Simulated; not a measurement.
# Bi2Pd (I4/mmm): equation of state

An exercise on one series of results from a longer session: the logs are not shown, and one member is left open.

Program: an electronic-structure code. Level of theory: DFT PBE, scalar-relativistic, plane waves, PAW. These are calculated values, not measurements.

2 further runs of the same task are left out: 1 that didn't finish, 1 set aside as unsound or not needed. Runs told in other sessions of the task aren't counted.

**The structure to begin with**

Symmetry: I4/mmm, No. 139, tetragonal system. Conventional cell: a = 3.417 Å, b = 3.417 Å, c = 13.087 Å, α = 90.00°, β = 90.00°, γ = 90.00°. Around Bi (site symmetry 4mm) lie 4 Pd at 3.00 Å and 5 Bi at 3.42 to 3.55 Å. Pd (site symmetry 4/mmm) is surrounded by 8 Bi at 3.00 Å and 4 Pd at 3.42 Å.

Structure file:

```cif
data_structure
_symmetry_space_group_name_H-M 'I4/mmm'
_symmetry_Int_Tables_number 139
_cell_length_a 3.4169
_cell_length_b 3.4169
_cell_length_c 13.0869
_cell_angle_alpha 90.000
_cell_angle_beta 90.000
_cell_angle_gamma 90.000
_cell_volume 152.79
loop_
_atom_site_label
_atom_site_type_symbol
_atom_site_symmetry_multiplicity
_atom_site_Wyckoff_symbol
_atom_site_fract_x
_atom_site_fract_y
_atom_site_fract_z
_atom_site_occupancy
Bi1 Bi 4 e 0.00000 0.00000 0.36427 1
Pd1 Pd 2 a 0.00000 0.00000 0.00000 1
```

An earlier run at PBE left this cell at 25.465 Å³/atom and 0.00 GPa (14×14×14 mesh).

Volume factors to run: 0.980, 1.020, 0.960, 1.040, 1.070, 1.100, 0.945.

The first run:

Contents of input.yaml:

```yaml
crystal:
  lattice:
    - [-1.6969854179, 1.6969854179, 6.4995415748]
    - [1.6969854179, -1.6969854179, 6.4995415748]
    - [1.6969854179, 1.6969854179, -6.4995415748]
  atoms:
    - { symbol: Bi, position: [0.3642746126, 0.3642746126, 0.0] }
    - { symbol: Bi, position: [0.6357253874, 0.6357253874, 0.0] }
    - { symbol: Pd, position: [0.0, 0.0, 0.0] }
basis:
  ecutwfc: 420
  ecutrho_ratio: 4
kpoints:
  mp_grid: { grid: [14, 14, 14] }
hamiltonian:
  xc: pbe
scf:
  occupations: { method: gaussian, width: 0.05 }
output:
  forces: true
  stress: true
  eigenvalues: true
relax:
  f_tol: 0.01
  max_steps: 40
  cell: { stress_tol: 0.1, fix: [volume] }
```

The run is started by

```console
$ dft run input.yaml --threads 4 --pin off --max-ram 7168MiB --backend cpu --events-out ev --progress --plain --runs-dir out
```

Among the steps run: At 0.980 of the relaxed volume; Scaling the volume by 1.020; Scaling the volume by 0.960; Volume × 1.040; Volume × 1.070; Scaling the volume by 1.100; Volume × 0.945.

One of the session's tables, all rows but one given; the rest of the session is left out.

It belongs to the step «The fit». 

| volume (Å³/atom) | energy (meV/atom) | pressure (GPa) |
| --- | --- | --- |
| 24.065 | 15.07 | 3.70 |
| 24.447 | 7.72 | 2.52 |
| 24.956 | 1.85 | 1.16 |
| 25.465 | 0.00 | 0.00 |
| 25.975 | 1.60 | -0.93 |
| 26.484 | 5.69 | -1.64 |
| 27.248 | ? | ? |
| 28.012 | 26.99 | -2.70 |

**Question.** Estimate the row for volume (Å³/atom) = 27.248.

Worked estimate for «energy (meV/atom)». A straight line through the neighbours (26.484, 5.69) and (28.012, 26.99) gives 5.69 + (26.99 − 5.69) × (27.248 − 26.484) / (28.012 − 26.484) = 16.34; a parabola fitted to 3 rows on both sides gives 14.65.

**Answer.** energy (meV/atom): 15.04; pressure (GPa): -2.36. In «energy (meV/atom)» the line misses by +1.30 and the parabola by -0.39.

Wall time of the runs with 3 atoms in the input, where recorded: PBE fixed-volume relaxation (7 runs), 28 to 48 s each; PBE single point, 44 s. They ran on 4 threads of Arm Neoverse V2. Each time covers all that its run computed. The hosts were shared with other jobs. The program was a development build.
